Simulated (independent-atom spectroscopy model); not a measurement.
**Data sheet for GdInRh from an independent-atom model**

Density 9.748 g/cm³ (from a cell in the Crystallography Open Database); formula mass 375 g/mol; mass fractions Gd 41.9 %, In 30.6 %, Rh 27.4 %.

**Electron-excited X-ray lines.** Calculated thin-foil intensities (RBEB ionisation, xraylib yields and rates) for an ideal detector. Only a fixed set of main lines is modelled (Kα, Kβ; from Sc Lℓ, Lη, Lα, Lβ1-4,6,15, Lγ1-3; from Gd Mα and Mβ, which are rough), and Siegbahn partners within 80 eV are merged at their weighted mean. Lines under 0.5 % are left out.

Conditions: 60 keV beam, spectrum up to 20 keV.

| energy (keV) | assignment | relative intensity |
| --- | --- | --- |
| 1.185 | Gd Mα1,2 | 56.1 |
| 1.217 | Gd Mβ | 22.3 |
| 2.377 | Rh Lℓ | 3.7 |
| 2.519 | Rh Lη | 1.1 |
| 2.696 | Rh Lα1,2 | 100.0 |
| 2.834 | Rh Lβ1 | 36.2 |
| 2.905 | In Lℓ | 3.5 |
| 2.906 | Rh Lβ3,4 | 8.3 |
| 2.923 | Rh Lβ6 | 0.69 |
| 3.001 | Rh Lβ2,15 | 6.7 |
| 3.112 | In Lη | 1.1 |
| 3.144 | Rh Lγ1 | 2.5 |
| 3.286 | In Lα1,2 | 92.9 |
| 3.364 | Rh Lγ2,3 | 1.4 |
| 3.487 | In Lβ1 | 36.2 |
| 3.559 | In Lβ3,4 | 9.3 |
| 3.608 | In Lβ6 | 0.69 |
| 3.714 | In Lβ2,15 | 10.2 |
| 3.922 | In Lγ1 | 4.1 |
| 4.160 | In Lγ2,3 | 1.8 |
| 5.362 | Gd Lℓ | 3.1 |
| 6.050 | Gd Lη | 0.90 |
| 6.054 | Gd Lα1,2 | 76.2 |
| 6.687 | Gd Lβ4 | 6.4 |
| 6.713 | Gd Lβ1 | 33.4 |
| 6.832 | Gd Lβ3 | 9.1 |
| 6.867 | Gd Lβ6 | 0.74 |
| 7.102 | Gd Lβ2,15 | 12.9 |
| 7.790 | Gd Lγ1 | 5.9 |
| 8.098 | Gd Lγ2,3 | 3.8 |

**Photoelectron survey.** Simulated without chemical shifts from Dirac-Slater cross sections, dipole angular factors and TPP-2M paths; analyser transmission is flat. The TPP-2M gap parameter is set to 0, which shortens the paths if the solid is an insulator. At this photon energy non-dipole terms are ignored and TPP-2M is extrapolated. Listed are full shells bound by more than 14 eV, with kinetic energy above 150 eV and area above 1 % of the strongest (a doublet is listed only if both partners pass the cuts on binding and kinetic energy, and then whole if its stronger partner passes 1 %); Auger lines and the 2s levels of N, O and F are left out, and shallow levels are bands in real solids.

Conditions: photon energy 5414.7 eV, 54.7° between source and analyser.

```tsv
binding energy (eV)	assignment	relative intensity
16.9	In 4d5/2	1.6
17.7	In 4d3/2	1.2
20.0	Gd 5p	4.4
36.0	Gd 5s	1.8
47.3	Rh 4p3/2	3.9
50.5	Rh 4p1/2	2.2
73.5	In 4p	9.5
81.4	Rh 4s	3.2
122.9	In 4s	4.3
142.6	Gd 4d	21.1
271.0	Gd 4p3/2	19.2
286.0	Gd 4p1/2	10.7
307.2	Rh 3d5/2	7.0
311.9	Rh 3d3/2	5.0
378.6	Gd 4s	9.9
443.9	In 3d5/2	12.3
451.4	In 3d3/2	8.8
496.5	Rh 3p3/2	23.5
521.3	Rh 3p1/2	12.9
628.1	Rh 3s	15.6
665.3	In 3p3/2	32.3
703.2	In 3p1/2	17.8
827.2	In 3s	19.0
1189.6	Gd 3d5/2	56.7
1221.9	Gd 3d3/2	41.1
1544.0	Gd 3p3/2	70.7
1688.0	Gd 3p1/2	37.5
1881.0	Gd 3s	29.0
3004.0	Rh 2p3/2	94.1
3146.0	Rh 2p1/2	49.8
3412.0	Rh 2s	38.6
3730.0	In 2p3/2	100.0
3938.0	In 2p1/2	50.4
4238.0	In 2s	29.9
```

**Photon attenuation.** Mixture-rule values, computed from tabulated elemental coefficients (Elam et al. 2002): photoabsorption, coherent and incoherent scattering.

```tsv
hν (keV)	μ/ρ (cm²/g)	half-value layer (mm)	photo (%)	coherent (%)	incoherent (%)
5.41	475.8	0.00149	99.0	1.0	0.0
6.99	244.8	0.00290	98.3	1.7	0.0
15	62.41	0.0114	96.8	3.1	0.1
30	27.46	0.0259	96.8	2.8	0.4
100	2.157	0.330	89.6	5.2	5.1
140.5	0.9096	0.782	81.6	6.8	11.6
246	0.2682	2.65	57.3	8.3	34.5
356	0.1493	4.76	37.6	7.4	55.0
511	0.09945	7.15	22.4	5.5	72.1
```
